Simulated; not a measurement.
Several inputs for Ca₃WO₆

Cell: an entry of the Crystallography Open Database (COD).

Space group P2_1/c (No. 14); a = 5.5518, b = 5.8100, c = 9.7278 Å, β = 124.61°.

| site | Wyckoff | site symmetry | x | y | z |
| --- | --- | --- | --- | --- | --- |
| Ca1 | 4e | 1 | 0.2294 | 0.4431 | 0.7442 |
| Ca5 | 2c | -1 | 0.0000 | 0.5000 | 0.0000 |
| W | 2b | -1 | 0.5000 | 0.0000 | 0.0000 |
| O9 | 4e | 1 | 0.2641 | 0.7249 | 0.9306 |
| O13 | 4e | 1 | 0.1676 | 0.1755 | 0.9505 |
| O17 | 4e | 1 | 0.3870 | 0.0526 | 0.7746 |

One atom of each set is listed.

Reference run. Method: Kohn–Sham DFT, PBE, plane waves and PAW, scalar-relativistic, 420 eV cutoff, Γ-centred 5×4×3 k-points, Fermi–Dirac smearing 0.02 eV.

It gives V_zz (10²¹ V/m²) W -4.97 (η 0.79), Ca1 -2.68 (η 0.61), O9 -1.39 (η 0.06), among others. Each of these runs changes the input as listed (caps on SCF iterations aside):

A. hamiltonian.xc: pbe → rpbe; scf.mixing.preconditioner: not typed → kerker_dos
B. scf.initial_density.chi_scale: not typed → 0.1

(1) Which of these changes matter for the gradients?

Results:

(1) 

```json
{"run": "A", "W V_zz (η)": "-4.96 (0.80)", "Ca1 V_zz (η)": "-2.66 (0.61)", "O9 V_zz (η)": "-1.43 (0.11)", "largest change of a gradient tensor, all atoms": "0.14", "note": "converged; another functional"}
{"run": "B", "W V_zz (η)": "-4.97 (0.79)", "Ca1 V_zz (η)": "-2.68 (0.61)", "O9 V_zz (η)": "-1.39 (0.06)", "largest change of a gradient tensor, all atoms": "0.00", "note": "converged"}
```

Run A moves them most, on O9 (V_zz from -1.39 to -1.43); against its own size the tensor moves most on O17 among sites above 0.3 (by 0.12, V_zz from -0.92 to -1.01).

In run A the shift comes from hamiltonian.xc: the other keys steer the path to self-consistency or leave the density as it is.

On the reference run: The largest force is 0.5 eV/Å, so the atoms aren't at the calculated equilibrium and relaxing them would move these values. Without spin–orbit coupling the gradients at and beside W can be off by some per cent, at some sites by more.

Run times: 3 timed runs behind this (inputs of 20 atoms) took 29 to 38 s of wall time each, on one thread of Intel Xeon 6975P-C (Granite Rapids). Launch command: `dft run input.yaml --threads 1 --pin off --max-ram 3072MiB --backend cpu --events-out ev --progress --plain --runs-dir out`. The hosts were shared, and the program was a development build.
